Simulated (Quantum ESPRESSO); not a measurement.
Runs of Quantum ESPRESSO 7.5 on NiPt. Symmetry: P4/mmm, No. 123, tetragonal system. The conventional cell has a = 2.710 Å, b = 2.710 Å, c = 3.578 Å, α = 90.00°, β = 90.00°, γ = 90.00°. Pt (site symmetry 4/mmm) has 8 Ni at 2.62 Å and 4 Pt at 2.71 Å as nearest neighbours. Ni (site symmetry 4/mmm) is surrounded by 8 Pt at 2.62 Å and 4 Ni at 2.71 Å. The cell comes from a database or a generator and needn't be the stable form of this composition.

```tsv
level	U	gap on the mesh (eV)	pressure (GPa)	moment (μB)
PBEsol+U	Ni d U = 1 eV, Pt d U = 1 eV	none	(a)	(b)
PBEsol	-	none	-5.9	1.11
PBEsol+U	Ni d U = 4 eV, Pt d U = 4 eV	none	5.1	1.43
PBEsol+U	Ni d U = 8 eV, Pt d U = 8 eV	none	21.2	(c)
PBEsol+U	Ni d U = 3 eV, Pt d U = 3 eV	none	0.5	1.29
```

Alike in all rows: task single point; potentials or basis GBRV 1.5 PBEsol; spin collinear, ferromagnetic start; cell as given; k mesh 8 × 8 × 7; cutoff (eV) 612; smearing fermi-dirac 0.05 eV.

Fill in the values left out.

(a) -4.7; (b) 1.17; (c) 1.74.

Caveats: the U is typed as a test and isn't derived for this compound (some runs).

A k mesh can miss the band edges, and the runs leave out spin-orbit coupling on Pt.

A gap of «none» marks a metal or a gap under the smearing width.

Wall time of the runs with 2 atoms in the input: PBEsol+U single point (4 runs), 34 to 38 s each; PBEsol single point, 38 s. They ran on 2 MPI ranks of AMD EPYC 7R43 (Zen 3). Launch command: `OMP_NUM_THREADS=1 mpirun -n 2 pw.x -nk 2 -in pw.in > pw.out`. This isn't a like-for-like benchmark. The hosts were shared with other jobs.
